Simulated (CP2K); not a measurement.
# MnSe under changes of volume

One of the cells (20.443 Å³/atom); the others are scaled copies at fixed shape and fractional positions:

```
Se Mn
1.0
     3.86687    0.00000    0.00000
     1.93344    3.34881    0.00000
     1.93344    1.11627    3.15729
Se Mn
1 1
Direct
  0.50000 0.50000 0.50000
  0.00000 0.00000 0.00000
```

The cell is a database's computed one.

* Program: CP2K 2026.2
* Functional: LDA
* Potentials or basis: GTH_POTENTIALS Se GTH-PADE-q6, Mn GTH-PADE-q15; TZVP-MOLOPT-PBE-GTH, TZVP-MOLOPT-SR-GTH basis
* Density cutoff: 6803 eV
* k mesh: 8 × 8 × 8
* Occupations: fermi-dirac, width 0.01 eV
* Spin: collinear spin, ferromagnetic start
* Starting moments: [0.0, 4.0] μB

| volume (Å³/atom) | energy over the lowest point (meV/atom) | pressure (GPa) | moment (μB per cell) |
| --- | --- | --- | --- |
| 19.216 | 0.00 | -5.1 | 4.67 |
| 19.625 | 14.99 | -6.6 | 4.67 |
| 20.034 | 33.40 | -7.8 | 4.68 |
| 20.443 | 54.18 | -8.5 | 4.72 |
| 20.851 | 76.66 | -9.2 | 4.75 |
| 21.260 | 101.00 | -9.7 | 4.81 |
| 21.669 | ? | ? | ? |

**Question.** What does the run at 21.669 Å³/atom give?

**Answer.** Energy over the lowest point 126.06 meV/atom; pressure -10.1 GPa; moment 4.85 μB per cell.

Worked out: A Birch-Murnaghan fit of order 3 (a polynomial in V^(-2/3)) to the other rows has no minimum within the range. It gives 126.23 meV/atom at 21.669 Å³/atom, against the run's 126.06, and -dE/dV = -10.1 GPa, against -10.1. A parabola through the other rows of the moment, of slope 0.185 μB per Å³/atom there, extrapolates to 4.88 μB, against the run's 4.85.

Energies are extrapolated to zero smearing.

Caveats: the basis of atomic orbitals isn't converged, which shifts pressures, moduli and gaps; a cell with one magnetic atom can't hold antiferromagnetic order, which such compounds often take.

Time and hardware: 7 timed runs behind this (LDA single point; inputs of 2 atoms) took 31 to 52 s of wall time each (median 40 s), on 2 threads of Arm Neoverse V1. Launch command: `OMP_NUM_THREADS=2 cp2k.psmp -i mnse_eos.inp -o mnse_eos.out`. The hosts were shared, so the times are rough.
